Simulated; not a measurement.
Te3As2: competing structures

Method: DFT PBE, scalar-relativistic, plane waves, PAW. All cells share a 420 eV cutoff and Γ-centred k meshes spaced at most about 0.3 Å⁻¹ (about 0.25 or finer for metals, 2π included). No spin polarisation.

Formation energies are uncorrected and refer to the elements' standard structures at the same level.

Temperature and zero-point effects are left out. Only the structures computed here compete, so a lower one can exist. No dispersion correction is applied, so the spacing and binding between layers, chains or molecules are poorly described (C2/m, P6mm), and this can change margins and order among such cells. Spin–orbit coupling, which can matter for Te, is left out. Kohn–Sham gaps at this level usually fall short of measured ones. The missing spin–orbit coupling can work the other way here. The reference forms of As and Te are held partly by dispersion forces, which this level lacks.

Invented guesses and database cells were relaxed alike, and ends that match in structure were merged. ΔE counts from the first row. Coordination counts all near atoms (for each partner element, those within 1.25 times its shortest distance or 1.15 times the sum of covalent radii, where it is the nearest in units of that sum or under 1.3; a plus sign parts groups by distance over the sum of covalent radii; a slash parts the counts of unlike sites). The ends were matched against large subsets of the Crystallography Open Database and the Materials Project, so a missing match doesn't prove that a structure is unreported.

```
#                reached from  type and space group  atoms  Å³/atom       coordination  ΔE (meV/atom)  gap on mesh (eV)  in databases
1  a cell as deposited in COD         C2/m (No. 12)     10     30.8   Te 3/5, As 3+2/6              0              0.47           COD
2          Mg3P2 type (Pn-3m)       Pn-3m (No. 224)     10     32.9         Te 8, As 6            318              0.00      no match
3                 random cell      P4/mmm (No. 123)      5     27.4  Te 10/8+4, As 4/6            386              0.00      no match
4                 random cell        P6mm (No. 183)      5     52.3         Te 6, As 1            580              0.00      no match
```

The lowest: Space group C2/m (No. 12), monoclinic, a = 15.003 Å, b = 4.070 Å, c = 10.146 Å, β = 95.8°. Te on its first site has 2 As at 2.77 Å and 1 As at 2.99 Å; Te on its second site has 1 As at 2.66 Å, 2 As at 2.98 Å and 2 As at 3.28 Å; around Te on its third site lie 3 As at 2.80–2.84 Å; As on its first site has 6 Te at 2.80–2.99 Å; As on its second site is surrounded by 3 Te at 2.66–2.77 Å and 2 Te at 3.28 Å. Its energy over the elements is −0.016 eV/atom. It is a structure that the Crystallography Open Database (COD) lists.

Space group C2/m (No. 12). a = 15.003 Å, b = 4.070 Å, c = 10.146 Å, α = 90.00°, β = 95.80°, γ = 90.00°
```
atom  site  symmetry       x       y       z
  Te    4i         m  0.5422  0.5000  0.2864
  Te    4i         m  0.7820  0.0000  0.3355
  Te    4i         m  0.8697  0.5000  0.0312
  As    4i         m  0.7058  0.5000  0.1406
  As    4i         m  0.6254  0.0000  0.4376
```

The second: Space group Pn-3m (No. 224), cubic, a = 6.903 Å. Te has 4 As at 2.99 Å and 4 Te at 3.45 Å; As is surrounded by 6 Te at 2.99 Å. Counting all near atoms, the first has Te 3/5, As 3+2/6 and the second has Te 8, As 6. Cells relaxed within their symmetry can be saddle points. Some types were kept out of the candidates beforehand, so the set may lack a known form.
